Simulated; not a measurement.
## Strain response of InAs

All numbers below come from an electronic-structure code, DFT PBEsol, scalar-relativistic, plane waves, PAW. (420 eV cutoff, 12×12×8 k-mesh, Gaussian smearing of 0.10 eV, no spin polarisation)

Starting point, cell and atoms relaxed:

```
In As
1.0
     4.29456    0.00000    0.00000
    -2.14728    3.71920    0.00000
     0.00000    0.00000    7.05771
In As
2 2
Direct
  0.66667 0.33333 0.50055
  0.33333 0.66667 0.00055
  0.66667 0.33333 0.87495
  0.33333 0.66667 0.37495
```

Deformation: c alone is stretched, the rest of the cell is held and the atoms relax, all within the symmetry that the strain leaves. Energies are extrapolated to zero smearing.

```tsv
strain (%)	ΔE (meV/atom)	a (Å)	b (Å)	c (Å)
-4.5	20.2	4.295	4.295	6.740
-3.0	8.8	4.295	4.295	6.846
-1.5	2.1	4.295	4.295	6.952
+0.0	0.0	4.295	4.295	7.058
+1.5	2.1	4.295	4.295	7.164
+3.0	8.3	4.295	4.295	7.269
+4.5	18.2	4.295	4.295	7.375
```

Task: What stiffness (1/V) d²E/dε² at zero strain does a cubic fit over all points give?

Result: A cubic fit gives (1/V) d²E/dε² = 108 GPa at zero strain (the elastic constant along c at held a and b).

This wurtzite form isn't the usual stable structure of the compound.

Time and hardware: 8 of the runs behind this (inputs of 4 atoms) took 31 to 84 s of wall time each (median 68 s), on one thread of Arm Neoverse V1 or Intel Xeon Platinum 8488C (Sapphire Rapids). The hosts were shared with other jobs. The program was a development build.
